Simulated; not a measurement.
# C: equation of state

How stiff is C, and at what volume does the pressure vanish? The cell is scaled evenly, atoms carried along, and solved with LAPW, PAW and all-electron datasets made for the crystal.

Program: an electronic-structure code. Level of theory: DFT r²SCAN, scalar-relativistic. These are calculated values, not measurements.

**Measured values to compare with.**

From “Equation of state of cubic boron nitride at high pressures and temperatures”, 2007, arxiv:cond-mat/0702656, for a bulk crystal of C: bulk modulus 442 ± 5 GPa.

How close the calculation comes is told below.

### Step 1. The structure to begin with

The structure is cubic, space group Fd-3m (No. 227). Conventional cell: a = 3.561 Å, b = 3.561 Å, c = 3.561 Å, α = 90.00°, β = 90.00°, γ = 90.00°. C (site symmetry -43m) is surrounded by 4 C at 1.54 Å.

Structure file:

```
CELL_PARAMETERS angstrom
0.00000 1.78037 1.78037
1.78037 0.00000 1.78037
1.78037 1.78037 0.00000
ATOMIC_POSITIONS crystal
C 0.00000 0.00000 0.00000
C 0.25000 0.25000 0.25000
```

The cell is one relaxed in the Materials Project, used as it stands.

Atoms are numbered in the order of the input: C1, C2.

### Step 2. Volume × 0.9405, LAPW

The input, input.yaml:

```yaml
crystal:
  lattice:
    - [0.0, 1.7443373928, 1.7443373928]
    - [1.7443373928, 0.0, 1.7443373928]
    - [1.7443373928, 1.7443373928, 0.0]
  atoms:
    - { symbol: C, position: [0.0, 0.0, 0.0] }
    - { symbol: C, position: [0.25, 0.25, 0.25] }
kpoints:
  mp_grid: { grid: [14, 14, 14] }
scf:
  occupations: { method: fermi_dirac, width: 0.03 }
hamiltonian:
  xc: r2scan
  pseudopotentials: { kind: all_electron, lapw: { basis_error: 0.0005 } }
output:
  forces: true
  stress: true
  eigenvalues: true
```

Command:

```
$ dft run input.yaml --threads 1 --pin off --max-ram 2048MiB --backend cpu --events-out ev --progress --plain --runs-dir out
```

The program printed (excerpt; [...] marks lines left out):

```text
LAPW: plane waves up to 11.572 Å⁻¹, error target 5.0e-4 eV per atom; small_component_spin mean_spin; C in spheres of 0.755 Å, 6 of its electrons in bands, Dirac shells []
[...]
Pseudopotentials: kind: all_electron
Pseudopotential: C, LAPW, valence charge 6, Koelling and Harmon's equation, gaussian nucleus
Functional definition: r2SCAN
[...]
Crystal: 2 atoms, lattice volume = 10.615 Å³
Basis set: ecut = 510.19620683028694 eV, 283 PW (Γ), exchange–correlation at level 3
Bands: 10, of which v1, the nominal top of the filled ones, is band 6 counted from 1 (5 counted from 0)
Symmetry: 48 space group operations
Space group: Fd-3m (ITA 227), of the structure as read, at distance tolerance 2.2e-5 Å
k-points: 104 of 2744
[...]
SCF iter   1: F=—  HF=-2075.267528 eV  |F-HF|=—  |Δ(HF+E_count)|=         —  Δρ=1.48e-1  dr2=1.61e0  dr2_τ=1.60e-1  ethr=1.34e-2  ⟨swp⟩=2.0  Hψ=7683  notcnv=0
[...]
the basis was enlarged: its passes take 540.4 KiB over the memory plan, 1 of 1 planned eigensolver slots
SCF iter   5: F=-2074.947579 eV  HF=-2074.947579 eV  |F-HF|=1.61e-7  |Δ(HF+E_count)|=   1.84e-5  Δρ=2.06e-5  dr2=1.14e-8  dr2_τ=5.93e-9  ethr=2.85e-8  ⟨swp⟩=3.0  Hψ=2699  notcnv=0
[...]
SCF converged after 5 iterations
Free energy (F): -2074.947579 eV
[...]
E sigma→0 (E₀):  -2074.947579 eV
Fermi energy:    17.097109 eV
[...]
--- Forces (eV/Å), atoms counted from 1 ---
  atom   1  C     -0.00000000    -0.00000000     0.00000000
  atom   2  C     -0.00000000    -0.00000000     0.00000000
[...]
--- Stress (GPa, compression-positive) ---
       30.498826       0.000000       0.000000
        0.000000      30.498826      -0.000000
        0.000000      -0.000000      30.498826
  P = ⅓ Tr σ = 30.4988 GPa (304.988 kbar)
--- Band table (eV; the first three rows and the last of 104) ---
  k-point 0: bands = ["-254.8192", "-254.8017", "-8.7526", "14.8560", "14.8560", "14.8560", "20.9179", "20.9179", "20.9179", "30.3421"]
[...]
```

It took 6.8 s on 1 thread, shared host.

This run gives: pressure 30.50 GPa; gap on the k mesh 4.50 eV.

### Step 3. Volume × 0.9405, PAW

input.yaml, as its differences from that of step 2:

```diff
@@ -14,3 +14,3 @@
   xc: r2scan
-  pseudopotentials: { kind: all_electron, lapw: { basis_error: 0.0005 } }
+  pseudopotentials: { kind: paw }
 output:
@@ -19 +19,6 @@
   eigenvalues: true
+  efg: { contact_densities: true }
+  write_density: true
+  write_potential: true
+  elf: true
+  volumetric_format: npy
```

Command:

```
$ dft run input.yaml --threads 1 --pin off --max-ram 2048MiB --backend cpu --events-out ev --progress --plain --runs-dir out
```

The program printed (excerpt; [...] marks lines left out):

```text
[...]
Pseudopotentials: kind: paw
Pseudopotential: C, paw, valence charge 4, recommended cutoff 500 eV (meta_gga)
[... 1 set-up line as earlier in the session ...]
[...]
Crystal: 2 atoms, lattice volume = 10.615 Å³
Basis set: ecut = 500 eV, 283 PW (Γ), exchange–correlation on 72×72×72 points (64 copies of the dense FFT grid, shifted against one another)
Bands: 8, of which v1, the nominal top of the filled ones, is band 4 counted from 1 (3 counted from 0)
[... 2 set-up lines as earlier in the session ...]
k-points: 104 of 2744
[...]
SCF iter   1: F=—  HF=-502.988886 eV  |F-HF|=—  |Δ(HF+E_count)|=         —  Δρ=9.45e-3  dr2=2.88e-3  dr2_τ=4.61e-1  ethr=1.77e-3  ⟨swp⟩=5.6  Hψ=5854  notcnv=0
[...]
E sigma→0 (E₀):  -503.050544 eV
Fermi energy:    16.763860 eV
[...]
--- Forces (eV/Å), atoms counted from 1 ---
  atom   1  C      0.00000000    -0.00000000     0.00000000
  atom   2  C      0.00000000    -0.00000000     0.00000000
[...]
--- Stress (GPa, compression-positive) ---
       30.701069       0.000000       0.000000
        0.000000      30.701069      -0.000000
        0.000000       0.000000      30.701069
  P = ⅓ Tr σ = 30.7011 GPa (307.011 kbar)
--- PAW observables at the nuclei: V_zz in 10²¹ V/m², potentials from the cell's mean, atoms counted from 1 ---
  atom   1  C  V_zz =    -0.000000   η = 0.0000   by run symmetry: forbidden
            electrostatic potential = -420.403818 V   contact ρ = 864.120262 e/Å³
  atom   2  C  V_zz =    -0.000000   η = 0.0000   by run symmetry: forbidden
            electrostatic potential = -420.403818 V   contact ρ = 864.120262 e/Å³
--- Band table (eV; the first three rows and the last of 104) ---
  k-point 0: bands = ["-9.0900", "14.5204", "14.5204", "14.5204", "20.5891", "20.5891", "20.5891", "29.9110"]
[...]
```

Wall time 2.8 s (1 thread, shared host).

In short: pressure 30.70 GPa; gap on the k mesh 4.51 eV.

### Step 4. Volume × 0.9405, crystal datasets

input.yaml, as its differences from that of step 3:

```diff
@@ -14,3 +14,3 @@
   xc: r2scan
-  pseudopotentials: { kind: paw }
+  pseudopotentials: { kind: all_electron, datasets: crystal }
 output:
@@ -20,5 +20 @@
   efg: { contact_densities: true }
-  write_density: true
-  write_potential: true
-  elf: true
-  volumetric_format: npy
```

Command:

```
$ dft run input.yaml --threads 1 --pin off --max-ram 2048MiB --backend cpu --events-out ev --progress --plain --runs-dir out
```

The program printed (excerpt; [...] marks lines left out):

```text
[...]
[... 1 set-up line as earlier in the session ...]
Pseudopotential: C, paw, valence charge 4, recommended cutoff 580 eV (normal), Koelling and Harmon's equation, gaussian nucleus
[... 1 set-up line as earlier in the session ...]
[...]
Crystal: 2 atoms, lattice volume = 10.615 Å³
Basis set: ecut = 580 eV, 331 PW (Γ), exchange–correlation on 81×81×81 points (27 copies of the dense FFT grid, shifted against one another)
Bands: 8, of which v1, the nominal top of the filled ones, is band 4 counted from 1 (3 counted from 0)
[... 2 set-up lines as earlier in the session ...]
k-points: 104 of 2744
[...]
SCF iter   1: F=—  HF=-2075.045454 eV  |F-HF|=—  |Δ(HF+E_count)|=         —  Δρ=1.56e-1  dr2=1.75e0  dr2_τ=6.33e-1  ethr=2.13e-2  ⟨swp⟩=2.0  Hψ=5062  notcnv=0
[...]
  The terms above E_closure are by the made datasets' own strengths, without shells solved beside the bands.
--- Forces (eV/Å), atoms counted from 1 ---
  atom   1  C     -0.00000000    -0.00000000     0.00000000
  atom   2  C      0.00000000     0.00000000    -0.00000000
[...]
--- Stress (GPa, compression-positive) ---
       30.500417       0.000000       0.000000
       -0.000000      30.500417       0.000000
        0.000000      -0.000000      30.500417
  P = ⅓ Tr σ = 30.5004 GPa (305.004 kbar)
--- PAW observables at the nuclei: V_zz in 10²¹ V/m², potentials from the cell's mean, atoms counted from 1 ---
  atom   1  C  V_zz =    +0.000000   η = 0.0000   by run symmetry: forbidden
            electrostatic potential = -420.715926 V   contact ρ = 864.150253 e/Å³
  atom   2  C  V_zz =    +0.000000   η = 0.0000   by run symmetry: forbidden
            electrostatic potential = -420.715926 V   contact ρ = 864.150253 e/Å³
--- Band table (eV; the first three rows and the last of 104) ---
  k-point 0: bands = ["-8.7529", "14.8559", "14.8559", "14.8559", "20.9180", "20.9180"]
[...]
```

Run time: 8.4 s. Hardware: 1 thread, shared host.

In short: pressure 30.50 GPa; gap on the k mesh 4.50 eV.

### Step 5. Volume × 0.97, LAPW

The input, input.yaml:

```yaml
crystal:
  lattice:
    - [0.0, 1.7623877637, 1.7623877637]
    - [1.7623877637, 0.0, 1.7623877637]
    - [1.7623877637, 1.7623877637, 0.0]
  atoms:
    - { symbol: C, position: [0.0, 0.0, 0.0] }
    - { symbol: C, position: [0.25, 0.25, 0.25] }
kpoints:
  mp_grid: { grid: [14, 14, 14] }
scf:
  occupations: { method: fermi_dirac, width: 0.03 }
hamiltonian:
  xc: r2scan
  pseudopotentials: { kind: all_electron, lapw: { basis_error: 0.0005 } }
output:
  forces: true
  stress: true
  eigenvalues: true
```

Command:

```
$ dft run input.yaml --threads 1 --pin off --max-ram 2048MiB --backend cpu --events-out ev --progress --plain --runs-dir out
```

The program printed (excerpt; [...] marks lines left out):

```text
LAPW: plane waves up to 11.460 Å⁻¹, error target 5.0e-4 eV per atom; small_component_spin mean_spin; C in spheres of 0.763 Å, 6 of its electrons in bands, Dirac shells []
[...]
[... 3 set-up lines as earlier in the session ...]
[...]
Crystal: 2 atoms, lattice volume = 10.948 Å³
Basis set: ecut = 500.36247591245774 eV, 283 PW (Γ), exchange–correlation at level 3
Bands: 10, of which v1, the nominal top of the filled ones, is band 6 counted from 1 (5 counted from 0)
[... 2 set-up lines as earlier in the session ...]
k-points: 104 of 2744
[...]
SCF iter   1: F=—  HF=-2075.277157 eV  |F-HF|=—  |Δ(HF+E_count)|=         —  Δρ=1.40e-1  dr2=1.50e0  dr2_τ=1.30e-1  ethr=1.25e-2  ⟨swp⟩=2.0  Hψ=7688  notcnv=0
[...]
the basis was enlarged: its passes take 504.8 KiB over the memory plan, 1 of 1 planned eigensolver slots
SCF iter   5: F=-2074.993553 eV  HF=-2074.993553 eV  |F-HF|=1.61e-7  |Δ(HF+E_count)|=   1.80e-5  Δρ=2.00e-5  dr2=1.07e-8  dr2_τ=5.16e-9  ethr=2.80e-8  ⟨swp⟩=3.0  Hψ=2701  notcnv=0
[...]
SCF converged after 5 iterations
Free energy (F): -2074.993553 eV
[...]
E sigma→0 (E₀):  -2074.993553 eV
Fermi energy:    16.468520 eV
[...]
--- Forces (eV/Å), atoms counted from 1 ---
  atom   1  C     -0.00000000    -0.00000000     0.00000000
  atom   2  C     -0.00000000    -0.00000000     0.00000000
[...]
--- Stress (GPa, compression-positive) ---
       14.118396       0.000000       0.000000
        0.000000      14.118396      -0.000000
        0.000000      -0.000000      14.118396
  P = ⅓ Tr σ = 14.1184 GPa (141.184 kbar)
--- Band table (eV; the first three rows and the last of 104) ---
  k-point 0: bands = ["-255.4909", "-255.4756", "-8.9032", "14.2644", "14.2644", "14.2644", "20.2391", "20.2391", "20.2391", "28.9836"]
[...]
```

Run time: 6.1 s. Hardware: 1 thread, shared host.

This run gives: pressure 14.12 GPa; gap on the k mesh 4.43 eV.

### Step 6. Volume × 0.97, PAW

input.yaml, as its differences from that of step 5:

```diff
@@ -14,3 +14,3 @@
   xc: r2scan
-  pseudopotentials: { kind: all_electron, lapw: { basis_error: 0.0005 } }
+  pseudopotentials: { kind: paw }
 output:
@@ -19 +19,2 @@
   eigenvalues: true
+  efg: { contact_densities: true }
```

Command:

```
$ dft run input.yaml --threads 1 --pin off --max-ram 2048MiB --backend cpu --events-out ev --progress --plain --runs-dir out
```

The program printed (excerpt; [...] marks lines left out):

```text
[...]
[... 3 set-up lines as earlier in the session ...]
[...]
Crystal: 2 atoms, lattice volume = 10.948 Å³
Basis set: ecut = 500 eV, 283 PW (Γ), exchange–correlation on 80×80×80 points (64 copies of the dense FFT grid, shifted against one another)
Bands: 8, of which v1, the nominal top of the filled ones, is band 4 counted from 1 (3 counted from 0)
[... 2 set-up lines as earlier in the session ...]
k-points: 104 of 2744
[...]
SCF iter   1: F=—  HF=-503.037870 eV  |F-HF|=—  |Δ(HF+E_count)|=         —  Δρ=8.99e-3  dr2=2.49e-3  dr2_τ=4.22e-1  ethr=1.77e-3  ⟨swp⟩=5.5  Hψ=5763  notcnv=0
[...]
E sigma→0 (E₀):  -503.096940 eV
Fermi energy:    16.145517 eV
[...]
--- Forces (eV/Å), atoms counted from 1 ---
  atom   1  C     -0.00000000    -0.00000000    -0.00000000
  atom   2  C      0.00000000    -0.00000000     0.00000000
[...]
--- Stress (GPa, compression-positive) ---
       14.322139       0.000000      -0.000000
        0.000000      14.322139      -0.000000
        0.000000      -0.000000      14.322139
  P = ⅓ Tr σ = 14.3221 GPa (143.221 kbar)
--- PAW observables at the nuclei: V_zz in 10²¹ V/m², potentials from the cell's mean, atoms counted from 1 ---
  atom   1  C  V_zz =    -0.000000   η = 0.0000   by run symmetry: forbidden
            electrostatic potential = -419.692058 V   contact ρ = 864.121363 e/Å³
  atom   2  C  V_zz =    -0.000000   η = 0.0000   by run symmetry: forbidden
            electrostatic potential = -419.692058 V   contact ρ = 864.121363 e/Å³
--- Band table (eV; the first three rows and the last of 104) ---
  k-point 0: bands = ["-9.2296", "13.9393", "13.9393", "13.9393", "19.9201", "19.9201", "19.9201", "28.5692"]
[...]
```

Run time: 2.4 s. Hardware: 1 thread, shared host.

In short: pressure 14.32 GPa; gap on the k mesh 4.43 eV.

### Step 7. Volume × 1.03, LAPW

The input, input.yaml:

```yaml
crystal:
  lattice:
    - [0.0, 1.798001152, 1.798001152]
    - [1.798001152, 0.0, 1.798001152]
    - [1.798001152, 1.798001152, 0.0]
  atoms:
    - { symbol: C, position: [0.0, 0.0, 0.0] }
    - { symbol: C, position: [0.25, 0.25, 0.25] }
kpoints:
  mp_grid: { grid: [14, 14, 14] }
scf:
  occupations: { method: fermi_dirac, width: 0.03 }
hamiltonian:
  xc: r2scan
  pseudopotentials: { kind: all_electron, lapw: { basis_error: 0.0005 } }
output:
  forces: true
  stress: true
  eigenvalues: true
```

Command:

```
$ dft run input.yaml --threads 1 --pin off --max-ram 2048MiB --backend cpu --events-out ev --progress --plain --runs-dir out
```

The program printed (excerpt; [...] marks lines left out):

```text
LAPW: plane waves up to 11.246 Å⁻¹, error target 5.0e-4 eV per atom; small_component_spin mean_spin; C in spheres of 0.779 Å, 6 of its electrons in bands, Dirac shells []
[...]
[... 3 set-up lines as earlier in the session ...]
[...]
Crystal: 2 atoms, lattice volume = 11.625 Å³
Basis set: ecut = 481.8860713329103 eV, 283 PW (Γ), exchange–correlation at level 3
Bands: 10, of which v1, the nominal top of the filled ones, is band 6 counted from 1 (5 counted from 0)
[... 1 set-up line as earlier in the session ...]
Space group: Fd-3m (ITA 227), of the structure as read, at distance tolerance 2.3e-5 Å
k-points: 104 of 2744
[...]
SCF iter   1: F=—  HF=-2075.212213 eV  |F-HF|=—  |Δ(HF+E_count)|=         —  Δρ=1.26e-1  dr2=1.32e0  dr2_τ=8.47e-2  ethr=1.10e-2  ⟨swp⟩=2.0  Hψ=7688  notcnv=0
[...]
the basis was enlarged: its passes take 511.0 KiB over the memory plan, 1 of 1 planned eigensolver slots
SCF iter   5: F=-2074.993337 eV  HF=-2074.993336 eV  |F-HF|=1.62e-7  |Δ(HF+E_count)|=   1.77e-5  Δρ=1.88e-5  dr2=9.91e-9  dr2_τ=3.89e-9  ethr=2.54e-8  ⟨swp⟩=3.0  Hψ=2704  notcnv=0
[...]
SCF converged after 5 iterations
Free energy (F): -2074.993337 eV
[...]
E sigma→0 (E₀):  -2074.993337 eV
Fermi energy:    15.289036 eV
[...]
--- Forces (eV/Å), atoms counted from 1 ---
  atom   1  C     -0.00000000    -0.00000000     0.00000000
  atom   2  C     -0.00000000    -0.00000000     0.00000000
[...]
--- Stress (GPa, compression-positive) ---
      -12.962435       0.000000      -0.000000
        0.000000     -12.962435       0.000000
       -0.000000       0.000000     -12.962435
  P = ⅓ Tr σ = -12.9624 GPa (-129.624 kbar)
--- Band table (eV; the first three rows and the last of 104) ---
  k-point 0: bands = ["-256.7619", "-256.7502", "-9.1818", "13.1555", "13.1555", "13.1555", "18.9611", "18.9611", "18.9611", "26.4265"]
[...]
```

Wall time 6.1 s (1 thread, shared host).

Read from it: pressure -12.96 GPa; gap on the k mesh 4.29 eV.

### Step 8. Volume × 1.03, PAW

input.yaml, as its differences from that of step 7:

```diff
@@ -14,3 +14,3 @@
   xc: r2scan
-  pseudopotentials: { kind: all_electron, lapw: { basis_error: 0.0005 } }
+  pseudopotentials: { kind: paw }
 output:
@@ -19 +19,2 @@
   eigenvalues: true
+  efg: { contact_densities: true }
```

Command:

```
$ dft run input.yaml --threads 1 --pin off --max-ram 2048MiB --backend cpu --events-out ev --progress --plain --runs-dir out
```

The program printed (excerpt; [...] marks lines left out):

```text
[...]
[... 3 set-up lines as earlier in the session ...]
[...]
Crystal: 2 atoms, lattice volume = 11.625 Å³
Basis set: ecut = 500 eV, 283 PW (Γ), exchange–correlation on 80×80×80 points (64 copies of the dense FFT grid, shifted against one another)
Bands: 8, of which v1, the nominal top of the filled ones, is band 4 counted from 1 (3 counted from 0)
[... 2 set-up lines as earlier in the session ...]
k-points: 104 of 2744
[...]
SCF iter   1: F=—  HF=-503.044210 eV  |F-HF|=—  |Δ(HF+E_count)|=         —  Δρ=8.91e-3  dr2=2.47e-3  dr2_τ=3.55e-1  ethr=1.77e-3  ⟨swp⟩=5.5  Hψ=5700  notcnv=0
[...]
E sigma→0 (E₀):  -503.097548 eV
Fermi energy:    14.984934 eV
[...]
--- Forces (eV/Å), atoms counted from 1 ---
  atom   1  C     -0.00000000     0.00000000     0.00000000
  atom   2  C     -0.00000000     0.00000000     0.00000000
[...]
--- Stress (GPa, compression-positive) ---
      -12.771880       0.000000      -0.000000
        0.000000     -12.771880       0.000000
        0.000000      -0.000000     -12.771880
  P = ⅓ Tr σ = -12.7719 GPa (-127.719 kbar)
--- PAW observables at the nuclei: V_zz in 10²¹ V/m², potentials from the cell's mean, atoms counted from 1 ---
  atom   1  C  V_zz =    -0.000000   η = 0.0000   by run symmetry: forbidden
            electrostatic potential = -418.352754 V   contact ρ = 864.160839 e/Å³
  atom   2  C  V_zz =    -0.000000   η = 0.0000   by run symmetry: forbidden
            electrostatic potential = -418.352754 V   contact ρ = 864.160839 e/Å³
--- Band table (eV; the first three rows and the last of 104) ---
  k-point 0: bands = ["-9.4879", "12.8496", "12.8496", "12.8496", "18.6603", "18.6603", "18.6603", "26.0431"]
[...]
```

Run time: 2.3 s. Hardware: 1 thread, shared host.

Read from it: pressure -12.77 GPa; gap on the k mesh 4.29 eV.

### Step 9. Volume × 1.06, LAPW

The input, input.yaml:

```yaml
crystal:
  lattice:
    - [0.0, 1.8152906853, 1.8152906853]
    - [1.8152906853, 0.0, 1.8152906853]
    - [1.8152906853, 1.8152906853, 0.0]
  atoms:
    - { symbol: C, position: [0.0, 0.0, 0.0] }
    - { symbol: C, position: [0.25, 0.25, 0.25] }
kpoints:
  mp_grid: { grid: [14, 14, 14] }
scf:
  occupations: { method: fermi_dirac, width: 0.03 }
hamiltonian:
  xc: r2scan
  pseudopotentials: { kind: all_electron, lapw: { basis_error: 0.0005 } }
output:
  forces: true
  stress: true
  eigenvalues: true
```

Command:

```
$ dft run input.yaml --threads 1 --pin off --max-ram 2048MiB --backend cpu --events-out ev --progress --plain --runs-dir out
```

The program printed (excerpt; [...] marks lines left out):

```text
LAPW: plane waves up to 11.146 Å⁻¹, error target 5.0e-4 eV per atom; small_component_spin mean_spin; C in spheres of 0.786 Å, 6 of its electrons in bands, Dirac shells []
[...]
[... 3 set-up lines as earlier in the session ...]
[...]
Crystal: 2 atoms, lattice volume = 11.964 Å³
Basis set: ecut = 473.33310813126377 eV, 283 PW (Γ), exchange–correlation at level 3
Bands: 10, of which v1, the nominal top of the filled ones, is band 6 counted from 1 (5 counted from 0)
[... 2 set-up lines as earlier in the session ...]
k-points: 104 of 2744
[...]
SCF iter   1: F=—  HF=-2075.144862 eV  |F-HF|=—  |Δ(HF+E_count)|=         —  Δρ=1.20e-1  dr2=1.23e0  dr2_τ=6.90e-2  ethr=1.03e-2  ⟨swp⟩=2.0  Hψ=7689  notcnv=0
[...]
the basis was enlarged: its passes take 511.0 KiB over the memory plan, 1 of 1 planned eigensolver slots
SCF iter   5: F=-2074.954112 eV  HF=-2074.954112 eV  |F-HF|=1.63e-7  |Δ(HF+E_count)|=   1.77e-5  Δρ=1.81e-5  dr2=9.36e-9  dr2_τ=3.38e-9  ethr=2.39e-8  ⟨swp⟩=3.0  Hψ=2704  notcnv=0
[...]
SCF converged after 5 iterations
Free energy (F): -2074.954112 eV
[...]
E sigma→0 (E₀):  -2074.954112 eV
Fermi energy:    14.743885 eV
[...]
--- Forces (eV/Å), atoms counted from 1 ---
  atom   1  C      0.00000000     0.00000000    -0.00000000
  atom   2  C      0.00000000     0.00000000     0.00000000
[...]
--- Stress (GPa, compression-positive) ---
      -23.903141       0.000000      -0.000000
        0.000000     -23.903141      -0.000000
       -0.000000      -0.000000     -23.903141
  P = ⅓ Tr σ = -23.9031 GPa (-239.031 kbar)
--- Band table (eV; the first three rows and the last of 104) ---
  k-point 0: bands = ["-257.3539", "-257.3437", "-9.3088", "12.6434", "12.6434", "12.6434", "18.3685", "18.3685", "18.3685", "25.2423"]
[...]
```

It took 5.9 s on 1 thread, shared host.

This run gives: pressure -23.90 GPa; gap on the k mesh 4.22 eV.

(Continued in part 2 of 2.)
